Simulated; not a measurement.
Tl4O3: ¹⁷O NMR of the central transition

Cell: a Materials Project structure (computed, not necessarily an observed phase), taken as it stands.

Space group P2_1/m (No. 11); a = 7.7467, b = 3.5029, c = 11.0650 Å, β = 109.25°.

```csv
site,Wyckoff,site symmetry,x,y,z
Tl1,2e,m,0.4284,0.7500,0.6082
Tl3,2e,m,0.0777,0.2500,0.3721
Tl5,2e,m,0.3037,0.2500,0.8460
Tl7,2e,m,0.7689,0.2500,0.8651
O9,2e,m,0.2317,0.2500,0.5999
O11,2e,m,0.4767,0.2500,0.1783
O13,2e,m,0.6371,0.2500,0.6089
```

One atom of each set is listed.

Computed with an electronic-structure code: DFT, r2SCAN, plane waves and PAW, scalar-relativistic, 500 eV cutoff, Γ-centred 4×9×3 k-points, Fermi–Dirac smearing 0.05 eV.

¹⁷O has I = 5/2 and Q = -25.58 mb (Pyykkö 2018); at 35.2 T its Larmor frequency is ν₀ = 203.3 MHz. Only the quadrupole interaction is simulated: positions count from each site's isotropic chemical shift, and J coupling is left out, as are shift anisotropy and dipolar coupling, which fast spinning averages.

Q: Give C_Q, η, the quadrupolar product P_Q = |C_Q|(1 + η²/3)^½, the second-order isotropic shift and the breadth of the pattern (fast magic-angle spinning) for each O site.

A: 

```tsv
site	first shell	C_Q (MHz)	η	P_Q (MHz)	δ_QIS (ppm)	breadth (kHz)
O9	4 Tl at 2.30–2.59 Å; also 2 Tl at 3.07 Å	-1.42	0.73	1.54	-0.343	0.159
O11	5 Tl at 2.23–2.52 Å	-1.92	0.25	1.93	-0.543	0.251
O13	6 Tl at 2.29–2.77 Å	-1.29	0.57	1.36	-0.268	0.126
```

δ_QIS = −(ν_Q²/30ν₀²)[I(I+1) − 3/4](1 + η²/3) × 10⁶ ppm with ν_Q = 3|C_Q|/[2I(2I−1)]; it falls as 1/B₀² in ppm, and the breadth as 1/B₀ in kHz.

At O11 and O13 V_zz points along its shortest bond, to Tl (within 1°) in each case.

Without spin–orbit coupling the gradients at and beside Tl can be off by some per cent, at some sites by more.

The run took 2.8 min of wall time (2.8 min of CPU time) and 1.4 GiB at its peak, on 1 thread of Arm Neoverse V1 (aarch64; 8 cores open to the job, memory cap 2.5 GiB, no GPU), a shared host with a load of 0.8 a core.
